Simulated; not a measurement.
# SbI3: a trial structure relaxed

Aim: relax SbI3 from this start, structure reported for this formula (R-3, No. 148), and see where it ends.

Computed with an electronic-structure code (DFT PBE, scalar-relativistic, plane waves, PAW, unless a step's input says otherwise).

### Step 1. Starting point

The structure is trigonal, space group R-3 (No. 148). The conventional cell has a = 7.480 Å, b = 7.480 Å, c = 20.900 Å, α = 90.00°, β = 90.00°, γ = 120.00°. Around Sb (site symmetry 3) lie 3 I at 2.87 Å. I (site symmetry 1) has 1 Sb at 2.87 Å as nearest neighbours.

Structure file:

```
Sb I
1.0
     3.74000    2.15929    6.96667
    -3.74000    2.15929    6.96667
     0.00000   -4.31858    6.96667
Sb I
2 6
Cartesian
  0.0000 0.0000 3.8038
  0.0000 0.0000 17.0962
  1.2847 -2.1193 8.6491
  1.1931 2.1722 8.6491
  -2.4777 -0.0529 8.6491
  -1.2847 2.1193 12.2509
  -1.1931 -2.1722 12.2509
  2.4777 0.0529 12.2509
```

### Step 2. A first look at the start

input.yaml

```yaml
crystal:
  lattice:
    - [3.7399999956, 2.1592900042, 6.96667]
    - [-3.7399999956, 2.1592900042, 6.96667]
    - [0.0, -4.3185800085, 6.96667]
  atoms:
    - { symbol: Sb, position: [0.182, 0.182, 0.182] }
    - { symbol: Sb, position: [0.818, 0.818, 0.818] }
    - { symbol: I, position: [0.422, 0.0785, 0.741] }
    - { symbol: I, position: [0.741, 0.422, 0.0785] }
    - { symbol: I, position: [0.0785, 0.741, 0.422] }
    - { symbol: I, position: [0.578, 0.9215, 0.259] }
    - { symbol: I, position: [0.259, 0.578, 0.9215] }
    - { symbol: I, position: [0.9215, 0.259, 0.578] }
basis:
  ecutwfc: 420
kpoints:
  mp_grid: { grid: [3, 3, 3] }
hamiltonian:
  xc: pbe
scf:
  occupations: { method: gaussian, width: 0.1 }
  lower_state_search: "off"
output:
  forces: true
  stress: true
  eigenvalues: true
```

Started as:

```console
$ dft run input.yaml --threads 1 --pin off --max-ram 2560MiB --backend cpu --events-out ev --progress --plain --runs-dir out
```

The program printed:

```text
Warning: RAYON_NUM_THREADS=1 ignored (pool sized by the plan → 1); use --threads N
Engine: dft, aarch64-unknown-linux-gnu
Pseudopotentials: kind: paw
Pseudopotential: Sb, paw, valence charge 15, recommended cutoff 420 eV (normal), Sb.paw
Pseudopotential: I, paw, valence charge 17, recommended cutoff 420 eV (normal), I.paw
Functional definition: PBE
  parameter kappa = 0.804
  parameter beta = 0.06672455060314922
  exchange = pbe_x(kappa = kappa, mu = beta*pi^2/3)
  correlation = pbe_c(beta = beta)
Crystal: 8 atoms, lattice volume = 337.566 Å³
Basis set: ecut = 420 eV, 6599 PW (Γ), exchange–correlation on 120×120×120 points (8 copies of the dense FFT grid, shifted against one another)
Bands: 80, of which v1, the nominal top of the filled ones, is band 66 counted from 1 (65 counted from 0)
Symmetry: 6 space group operations
Space group: R-3 (ITA 148), of the structure as read, at distance tolerance 7.0e-5 Å
k-points: 6 of 27
Non-local potential: Sb, projectors of the file, l = 0: 2, l = 1: 2, l = 2: 2, l = 3: 2
Non-local potential: I, projectors of the file, l = 0: 2, l = 1: 2, l = 2: 2, l = 3: 2
PAW form: soft (Blöchl's): semilocal exchange-correlation on the pseudo side does not see the compensation charge
PAW one-centre angular grid: Sb, 590 points (default); XC on 64 Gauss nodes
PAW one-centre angular grid: I, 590 points (default); XC on 64 Gauss nodes
Initial density: superposition of atomic densities (neutral atoms: chi_scale 0, normalization atom), corrected by the library's trained network
Initial wavefunctions: pseudopotential atomic-orbital guess
Functional: x = pbe(κ = 0.804, μ = 0.2195149727645171), c = pbe(β = 0.06672455060314922)
SCF iter   1: F=—  HF=-58049.107410 eV  |F-HF|=—  |Δ(HF+E_count)|=         —  Δρ=9.03e-4  dr2=5.07e-3  ethr=1.77e-3  ⟨swp⟩=8.7  Hψ=2073  notcnv=0  defer=10
preconditioner: auto → Resta (q_TF=auto, 2.333 Å⁻¹)  ε∞=3.3  [insulator: Δε(μ)=2.095 eV  Ē_g=9.564 eV  σ=0.100 eV  W_gap=1.00  n_scr=70 (ndim 8)  ℏωp=14.6 eV  f_vac=0.117  D(μ)=0.00/eV (n_scr^D=0)  ε∞_Penn≈3.3]
SCF iter   2: F=—  HF=-58049.106937 eV  |F-HF|=—  |Δ(HF+E_count)|=   4.72e-4  Δρ=5.66e-4  dr2=1.50e-3  ethr=3.84e-6  ⟨swp⟩=3.0  Hψ=1059  notcnv=0  defer=12
SCF iter   3: F=—  HF=-58049.106944 eV  |F-HF|=—  |Δ(HF+E_count)|=   6.52e-6  Δρ=3.55e-4  dr2=3.54e-4  ethr=1.14e-6  ⟨swp⟩=2.3  Hψ=612  notcnv=0
automatic band count: iteration 3 solves 76 bands in place of 80: the levels show a gap, and the empty bands left out lie too high to hold charge; the band table lists the bands solved (type scf.n_extra_bands for more)
SCF iter   4: F=—  HF=-58049.107395 eV  |F-HF|=—  |Δ(HF+E_count)|=   4.51e-4  Δρ=1.05e-4  dr2=6.45e-5  ethr=2.68e-7  ⟨swp⟩=2.0  Hψ=828  notcnv=0
SCF iter   5: F=—  HF=-58049.107397 eV  |F-HF|=—  |Δ(HF+E_count)|=   1.32e-6  Δρ=5.80e-5  dr2=2.82e-5  ethr=4.89e-8  ⟨swp⟩=3.0  Hψ=667  notcnv=0
SCF iter   6: F=—  HF=-58049.107392 eV  |F-HF|=—  |Δ(HF+E_count)|=   4.51e-6  Δρ=2.65e-5  dr2=4.85e-6  ethr=2.13e-8  ⟨swp⟩=2.0  Hψ=506  notcnv=0
SCF iter   7: F=—  HF=-58049.107391 eV  |F-HF|=—  |Δ(HF+E_count)|=   1.25e-6  Δρ=3.34e-6  dr2=1.16e-7  ethr=3.67e-9  ⟨swp⟩=3.0  Hψ=828  notcnv=0
SCF iter   8: F=-58049.107391 eV  HF=-58049.107391 eV  |F-HF|=1.44e-9  |Δ(HF+E_count)|=   4.05e-9  Δρ=8.09e-7  dr2=3.01e-9  ethr=7.58e-11  ⟨swp⟩=13.8  Hψ=1993  notcnv=0
SCF 1 converged in 8 iterations: F = -58049.107391 eV  dr2 = 3.01e-9
SCF converged after 8 iterations
Free energy (F): -58049.107391 eV
Harris-Foulkes:  -58049.107391 eV  (|F-HF|=1.44e-9)
Internal energy: -58049.107391 eV  (E = F + TS)
E sigma→0 (E₀):  -58049.107391 eV
Fermi energy:    5.793445 eV
--- Per-component energies (eV) ---
  E_band       = -2829.327996
  E_kinetic    = 1541.627442
  E_local      = -16580.885471  (includes V_loc(G=0)·N_el)
  E_nonlocal   = 174.181810
  E_hartree    = 8234.961072
  E_xc         = -1042.883091
  E_vxc        = -960.227007  (∫ρ·V_xc dr)
  E_paw        = -38040.255255  (= ΣΔE_a)
  E_vpaw       = -3473.947837  (= ΣTr[D̂ρ^β])
  E_aug_tail   = -0.000044  (compensation charges beyond the density's cutoff)
  E_ewald      = -12335.853854
  E_smearing   = -0.000000  (= −TS)
  E_closure    = -0.000000  (closes the sum)
  Σ components = -58049.107391   (vs F -58049.107391, Δ=0.00e0)
--- Forces (eV/Å), atoms counted from 1 ---
  atom   1  Sb     0.00000000     0.00000000    -0.36753107
  atom   2  Sb    -0.00000000    -0.00000000     0.36753107
  atom   3  I     -0.06937673    -0.08028501    -0.03559596
  atom   4  I      0.10421723    -0.01993950    -0.03559596
  atom   5  I     -0.03484050     0.10022452    -0.03559596
  atom   6  I      0.06937673     0.08028501     0.03559596
  atom   7  I     -0.10421723     0.01993950     0.03559596
  atom   8  I      0.03484050    -0.10022452     0.03559596
  max |Σ_I F_I| component: 2.08e-17 eV/Å
--- Stress (GPa, compression-positive) ---
        1.075947      -0.000000       0.000000
        0.000000       1.075947       0.000000
       -0.000000       0.000000       1.071532
  P = ⅓ Tr σ = 1.0745 GPa (10.745 kbar)
--- Band table (eV; the first three rows and the last of 6) ---
  k-point 0: bands = ["-39.3744", "-39.3744", "-39.3744", "-39.3743", "-39.3742", "-39.3742", "-39.3531", "-39.3531", "-39.3531", "-39.3531", "-39.3530", "-39.3530", "-39.2877", "-39.2877", "-39.2877", "-39.2876", "-39.2876", "-39.2876", "-39.1932", "-39.1931", "-39.1931", "-39.1931", "-39.1931", "-39.1931", "-39.1858", "-39.1858", "-39.1858", "-39.1856", "-39.1856", "-39.1856", "-24.2486", "-24.2486", "-24.2476", "-24.2476", "-24.2348", "-24.2348", "-24.2341", "-24.2341", "-24.2291", "-24.2280", "-7.8817", "-7.0607", "-6.7928", "-6.7928", "-6.7128", "-6.7128", "-3.8899", "-3.2355", "1.0887", "1.0887", "1.2666", "1.6409", "1.6409", "2.3304", "2.7182", "3.5122", "3.5122", "3.7071", "3.7071", "4.1090", "4.1922", "4.1922", "4.2083", "4.2083", "4.2839", "4.5487", "6.8493", "7.1183", "7.1183", "7.7134", "7.7134", "7.9598", "10.6136", "11.6888", "11.7157", "11.7157"]
  k-point 1: bands = ["-39.3745", "-39.3744", "-39.3744", "-39.3743", "-39.3742", "-39.3742", "-39.3532", "-39.3531", "-39.3531", "-39.3530", "-39.3530", "-39.3530", "-39.2877", "-39.2877", "-39.2876", "-39.2876", "-39.2876", "-39.2876", "-39.1931", "-39.1931", "-39.1931", "-39.1931", "-39.1931", "-39.1931", "-39.1858", "-39.1858", "-39.1858", "-39.1856", "-39.1856", "-39.1855", "-24.2491", "-24.2489", "-24.2473", "-24.2470", "-24.2349", "-24.2347", "-24.2342", "-24.2340", "-24.2289", "-24.2282", "-7.6886", "-7.2227", "-6.8411", "-6.8261", "-6.7589", "-6.7391", "-3.6987", "-3.2679", "0.9039", "1.2552", "1.5061", "1.6947", "2.0641", "2.4428", "2.9719", "3.0243", "3.1210", "3.5220", "3.5859", "3.7325", "4.0072", "4.0148", "4.1401", "4.3111", "4.4145", "4.6466", "7.1051", "7.2795", "7.4090", "7.5688", "7.7006", "7.9972", "10.6341", "10.8430", "11.0720", "11.3110"]
  k-point 2: bands = ["-39.3745", "-39.3744", "-39.3744", "-39.3743", "-39.3742", "-39.3742", "-39.3532", "-39.3532", "-39.3531", "-39.3530", "-39.3530", "-39.3530", "-39.2877", "-39.2877", "-39.2876", "-39.2876", "-39.2876", "-39.2876", "-39.1931", "-39.1931", "-39.1931", "-39.1931", "-39.1931", "-39.1931", "-39.1858", "-39.1858", "-39.1858", "-39.1856", "-39.1856", "-39.1855", "-24.2491", "-24.2489", "-24.2473", "-24.2470", "-24.2349", "-24.2347", "-24.2342", "-24.2340", "-24.2289", "-24.2282", "-7.6631", "-7.1787", "-6.8950", "-6.8845", "-6.7893", "-6.6937", "-3.6760", "-3.2443", "1.1397", "1.2778", "1.4476", "1.6666", "2.0621", "2.2854", "2.8664", "3.0018", "3.2963", "3.3458", "3.6780", "3.6978", "3.8909", "3.9623", "4.0221", "4.2139", "4.5937", "4.6899", "7.0346", "7.3002", "7.5007", "7.5389", "7.8913", "8.0943", "10.2187", "10.8683", "11.2807", "11.3695"]
  k-point 5: bands = ["-39.3745", "-39.3744", "-39.3744", "-39.3742", "-39.3742", "-39.3742", "-39.3532", "-39.3532", "-39.3531", "-39.3530", "-39.3530", "-39.3530", "-39.2877", "-39.2877", "-39.2876", "-39.2876", "-39.2876", "-39.2876", "-39.1931", "-39.1931", "-39.1931", "-39.1931", "-39.1931", "-39.1931", "-39.1858", "-39.1858", "-39.1857", "-39.1856", "-39.1856", "-39.1856", "-24.2491", "-24.2489", "-24.2473", "-24.2470", "-24.2348", "-24.2347", "-24.2342", "-24.2340", "-24.2289", "-24.2282", "-7.5871", "-7.2755", "-6.9489", "-6.8661", "-6.7443", "-6.6995", "-3.7016", "-3.1797", "1.0471", "1.3648", "1.4811", "1.8848", "2.0106", "2.4194", "2.7604", "2.9110", "3.1336", "3.4028", "3.5965", "3.7732", "3.8459", "3.9153", "3.9585", "4.1751", "4.4167", "4.6631", "7.1548", "7.3597", "7.5997", "7.7416", "7.9205", "7.9909", "10.3427", "10.8754", "11.0318", "11.5138"]
```

Run time: 11 s. Hardware: 1 thread of Arm Neoverse V1, shared host; peak memory 0.61 GiB.

The probe gives pressure 1.1 GPa, largest force 0.37 eV/Å, gap on this mesh 2.10 eV. By this gap the next run takes a mesh of 6×6×6 and a smearing of 0.02 eV.

(Continued in part 2 of 3.)
